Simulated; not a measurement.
CsH, DFT, PBEsol, all-electron PAW with datasets made for the crystal, scalar-relativistic, run on 1 thread of Intel(R) Xeon(R) 6975P-C (Granite Rapids) on a shared host.

The cell is COD entry 9008622, as deposited and not checked against the literature; nothing was relaxed. The listed cell was then made from it by scaling, straining or moving an atom.

Command: `dft run input.yaml --threads 1 --pin off --max-ram 3072MiB --backend cpu --events-out ev --progress --plain --runs-dir out`

```yaml
crystal:
  lattice:
    - [0.0, 3.188, 3.21988]
    - [3.188, 0.0, 3.21988]
    - [3.188, 3.188, 0.0]
  atoms:
    - { symbol: Cs, position: [0.0, 0.0, 0.0] }
    - { symbol: H, position: [0.5, 0.5, 0.5] }
kpoints:
  mp_grid: { grid: [8, 8, 8] }
scf:
  occupations: { method: fermi_dirac, width: 0.03 }
hamiltonian:
  xc: pbesol
  pseudopotentials: { kind: all_electron, datasets: crystal }
output:
  forces: true
  stress: true
  eigenvalues: true
  efg: { contact_densities: true }
```

**Question.** How large is the problem that the program sets up?

**Answer.** 59 irreducible k-points, 339 plane waves at Γ, 9 bands.

**Question.** About how long does it take, and how much memory does it use?

**Answer.** 3.8 s of wall time for 8 SCF iterations, with a peak of 0.43 GiB. Times on shared machines scatter by tens of per cent.
